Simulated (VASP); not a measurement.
# Settings for BeSe: response to an epitaxial strain

BeSe, F-43m (no. 216), 8 atoms in the cell. PBE, relaxations at fixed in-plane lattice; PAW potentials Se, Be (PBE set). VASP 6.6.1.

Wanted: D ln c / d ln a, c relaxed at each in-plane lattice within 0.03 d ln c / d ln a; biaxial modulus within 3 %.

The series start from Cutoff ENCUT (eV): 350; k mesh: 4 × 4 × 4; EDIFFG: -0.002; Largest in-plane strain: 0.02. Each series keeps the choices made before it, and each single choice may use up half of a tolerance. Times cover all steps of a run.

## Cutoff ENCUT (eV)

| Cutoff ENCUT (eV) | D ln c / d ln a, c relaxed at each in-plane lattice (d ln c / d ln a) | Biaxial modulus (GPa) | Time (s) |
|---|---|---|---|
| 200 | -0.785 | 143.2 | 67 |
| 250 | -0.768 | 140 | 87 |
| 300 | -0.771 | 138.9 | 88 |
| 350 | -0.775 | 138.8 | 92 |
| 400 | -0.773 | 139 | 121 |
| 450 (reference) | -0.772 | 139 | 137 |

Chosen: 250, the loosest value from which every tighter one stays within half of the tolerance.

## k mesh

| k mesh | D ln c / d ln a, c relaxed at each in-plane lattice (d ln c / d ln a) | Biaxial modulus (GPa) | Time (s) |
|---|---|---|---|
| 2 × 2 × 2 | -0.772 | 139.3 | 64 |
| 3 × 3 × 3 | -0.765 | 140.5 | 57 |
| 4 × 4 × 4 | -0.768 | 140 | 87 |
| 5 × 5 × 5 | -0.768 | 139.9 | 87 |
| 6 × 6 × 6 (reference) | -0.768 | 140 | 121 |

Chosen: 2 × 2 × 2.

## EDIFFG

| EDIFFG | D ln c / d ln a, c relaxed at each in-plane lattice (d ln c / d ln a) | Biaxial modulus (GPa) |
|---|---|---|
| -0.05 | -0.710 | 142.3 |
| -0.02 | -0.757 | 139.9 |
| -0.01 | -0.758 | 139.9 |
| -0.005 | -0.767 | 139.5 |
| -0.002 | -0.772 | 139.3 |
| -0.0005 (reference) | -0.778 | 139 |

Chosen: -0.005.

## Largest in-plane strain

| Largest in-plane strain | D ln c / d ln a, c relaxed at each in-plane lattice (d ln c / d ln a) | Biaxial modulus (GPa) | Time (s) |
|---|---|---|---|
| 0.03 | -0.770 | 139.8 | 62 |
| 0.02 | -0.767 | 139.5 | 53 |
| 0.01 | -0.763 | 139.4 | 54 |
| 0.005 (reference) | -0.761 | 139.9 | 50 |

Chosen: 0.03.

## All choices together

| Input | D ln c / d ln a, c relaxed at each in-plane lattice (d ln c / d ln a) | Biaxial modulus (GPa) |
|---|---|---|
| only the atoms relax, so c stays (naive) | 0.000 | 177 |
| chosen settings | -0.770 | 139.8 |
| reference settings throughout | -0.771 | 138.6 |

The tolerance is met.

## The input

INCAR.step1:
```
PREC = Accurate
ENCUT = 250
EDIFF = 1E-8
ISMEAR = 0
SIGMA = 0.05
LREAL = False
LASPH = True
NELM = 100
ALGO = Normal
LWAVE = False
LCHARG = False
IBRION = 2
NSW = 60
ISIF = 3
EDIFFG = -0.002
POTIM = 0.5
KPAR = 4
```

INCAR.step2, as INCAR.step1 but for:
```
- EDIFFG = -0.002
+ EDIFFG = -0.005
+ LATTICE_CONSTRAINTS = .FALSE. .FALSE. .TRUE.
```

KPOINTS:
```
Automatic mesh
0
Gamma
  2 2 2
  0 0 0
```

POSCAR.step1:
```
BeSe
1.0
    5.0700000000      0.0000000000      0.0000000000
    0.0000000000      5.0700000000      0.0000000000
    0.0000000000      0.0000000000      5.0700000000
Se Be
4 4
Direct
    0.2500000000      0.2500000000      0.2500000000
    0.2500000000      0.7500000000      0.7500000000
    0.7500000000      0.2500000000      0.7500000000
    0.7500000000      0.7500000000      0.2500000000
    0.0000000000      0.0000000000      0.0000000000
    0.0000000000      0.5000000000      0.5000000000
    0.5000000000      0.0000000000      0.5000000000
    0.5000000000      0.5000000000      0.0000000000
```

POSCAR.step2:
```
BeSe
1.0
    5.1866086738      0.0000000000      0.0000000000
    0.0000000000      5.1866086738      0.0000000000
    0.0000000000      0.0000000000      5.1866086738
Se Be
4 4
Direct
    0.2500000000      0.2500000000      0.2500000000
    0.2500000000      0.7500000000      0.7500000000
    0.7500000000      0.2500000000      0.7500000000
    0.7500000000      0.7500000000      0.2500000000
    0.0000000000      0.0000000000      0.0000000000
    0.0000000000      0.5000000000      0.5000000000
    0.5000000000      0.0000000000      0.5000000000
    0.5000000000      0.5000000000      0.0000000000
```

POSCAR.step4:
```
BeSe
1.0
    5.0310104136      0.0000000000      0.0000000000
    0.0000000000      5.0310104136      0.0000000000
    0.0000000000      0.0000000000      5.1866086738
Se Be
4 4
Direct
    0.2500000000      0.2500000000      0.2500000000
    0.2500000000      0.7500000000      0.7500000000
    0.7500000000      0.2500000000      0.7500000000
    0.7500000000      0.7500000000      0.2500000000
    0.0000000000      0.0000000000      0.0000000000
    0.0000000000      0.5000000000      0.5000000000
    0.5000000000      0.0000000000      0.5000000000
    0.5000000000      0.5000000000      0.0000000000
```

POSCAR.step6:
```
BeSe
1.0
    5.1088095437      0.0000000000      0.0000000000
    0.0000000000      5.1088095437      0.0000000000
    0.0000000000      0.0000000000      5.1866086738
Se Be
4 4
Direct
    0.2500000000      0.2500000000      0.2500000000
    0.2500000000      0.7500000000      0.7500000000
    0.7500000000      0.2500000000      0.7500000000
    0.7500000000      0.7500000000      0.2500000000
    0.0000000000      0.0000000000      0.0000000000
    0.0000000000      0.5000000000      0.5000000000
    0.5000000000      0.0000000000      0.5000000000
    0.5000000000      0.5000000000      0.0000000000
```

POSCAR.step8:
```
BeSe
1.0
    5.2644078039      0.0000000000      0.0000000000
    0.0000000000      5.2644078039      0.0000000000
    0.0000000000      0.0000000000      5.1866086738
Se Be
4 4
Direct
    0.2500000000      0.2500000000      0.2500000000
    0.2500000000      0.7500000000      0.7500000000
    0.7500000000      0.2500000000      0.7500000000
    0.7500000000      0.7500000000      0.2500000000
    0.0000000000      0.0000000000      0.0000000000
    0.0000000000      0.5000000000      0.5000000000
    0.5000000000      0.0000000000      0.5000000000
    0.5000000000      0.5000000000      0.0000000000
```

POSCAR.step10:
```
BeSe
1.0
    5.3422069340      0.0000000000      0.0000000000
    0.0000000000      5.3422069340      0.0000000000
    0.0000000000      0.0000000000      5.1866086738
Se Be
4 4
Direct
    0.2500000000      0.2500000000      0.2500000000
    0.2500000000      0.7500000000      0.7500000000
    0.7500000000      0.2500000000      0.7500000000
    0.7500000000      0.7500000000      0.2500000000
    0.0000000000      0.0000000000      0.0000000000
    0.0000000000      0.5000000000      0.5000000000
    0.5000000000      0.0000000000      0.5000000000
    0.5000000000      0.5000000000      0.0000000000
```

Commands (each step's output is kept before the next begins):
```
cat potpaw_PBE.64/Se/POTCAR potpaw_PBE.64/Be/POTCAR > POTCAR
cp INCAR.step1 INCAR
cp POSCAR.step1 POSCAR
mpirun -np 4 vasp_std > vasp.out
# POSCAR: the relaxed cell with a and b scaled by 1
cp INCAR.step2 INCAR
cp POSCAR.step2 POSCAR
mpirun -np 4 vasp_std > vasp.out
cp CONTCAR POSCAR
mpirun -np 4 vasp_std > vasp.out
# POSCAR: the relaxed cell with a and b scaled by 0.97
cp POSCAR.step4 POSCAR
mpirun -np 4 vasp_std > vasp.out
cp CONTCAR POSCAR
mpirun -np 4 vasp_std > vasp.out
# POSCAR: the relaxed cell with a and b scaled by 0.985
cp POSCAR.step6 POSCAR
mpirun -np 4 vasp_std > vasp.out
cp CONTCAR POSCAR
mpirun -np 4 vasp_std > vasp.out
# POSCAR: the relaxed cell with a and b scaled by 1.015
cp POSCAR.step8 POSCAR
mpirun -np 4 vasp_std > vasp.out
cp CONTCAR POSCAR
mpirun -np 4 vasp_std > vasp.out
# POSCAR: the relaxed cell with a and b scaled by 1.03
cp POSCAR.step10 POSCAR
mpirun -np 4 vasp_std > vasp.out
cp CONTCAR POSCAR
mpirun -np 4 vasp_std > vasp.out
```

The chosen input took VASP 6.6.1 62 s on 4 cores (Intel Xeon 6975P-C (Granite Rapids)), a shared host.

## An input that fails: the whole cell relaxes, so the strain is gone

It runs to its end, but against the unchanged starting input it is off by 0.775 d ln c / d ln a in the D ln c / d ln a, c relaxed at each in-plane lattice, 100 % in the biaxial modulus.

Changes against the starting input:
```
(steps 2 and 3 and 4 and 5 and 6 and 7 and 8 and 9 and 10 and 11)
- LATTICE_CONSTRAINTS = .FALSE. .FALSE. .TRUE.
```
